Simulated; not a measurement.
Crystal: MnIr.

```
CELL_PARAMETERS angstrom
2.72590 0.00000 0.00000
0.00000 2.72590 0.00000
0.00000 0.00000 3.64300
ATOMIC_POSITIONS crystal
Ir 0.00000 0.00000 0.00000
Mn 0.50000 0.50000 0.50000
```

| Quantity | Value |
| --- | --- |
| Program | unnamed code |
| Task | relaxation of cell and atoms |
| Functional | RPBE |
| Potentials or basis | built-in PAW |
| Cutoff | 420 eV (not typed: the program's choice for these potentials) |
| k mesh | 10 × 10 × 7 |
| Occupations | fermi-dirac, width 0.05 eV |
| Spin | collinear spin, ferromagnetic start |
| Starting moments | [0.6, 4.0] μB |

At the start: volume 13.53 Å³/atom.

**Question.** Where does the relaxation end?

**Answer.** It ends after 5 steps and the volume is 13.23 Å³/atom (-2.3 %); space group P4/mmm (No. 123, to 0.05 Å); moment 1.51 μB per cell.

Step by step:
```
step  energy change (eV)  largest force (eV/Å)  volume (Å³)
   1              0.0000                0.0000        27.07
   2             -0.0179                0.0000        26.16
   3             -0.0229                0.0000        26.49
   4             -0.0230                0.0000        26.46
   5             -0.0226                0.0000        26.46
```

Final structure:
```
Ir Mn
1.0
     2.67870    0.00000    0.00000
     0.00000    2.67870    0.00000
     0.00000    0.00000    3.68753
Ir Mn
1 1
Direct
  0.00000 0.00000 0.00000
  0.50000 0.50000 0.50000
```

Caveat: the plane-wave basis is chosen anew once the cell has moved, so the energies of steps on either side of that aren't comparable; the PAW data sets come from PBE, with cores solved anew for the run's functional, which leaves a small shift of forces and pressure; the starting moments weren't kept.

Cost: the RPBE cell relaxation behind this (2 atoms in its input) took 96 s on 2 threads of Intel Xeon at 2.5 GHz (Skylake/Cascade Lake), with a peak memory of 0.42 GiB. Command: `dft run input.yaml --threads 2 --pin off --max-ram 5632MiB --backend cpu --events-out ev --progress --plain --runs-dir out`. The host was shared with other jobs. The program was a development build.
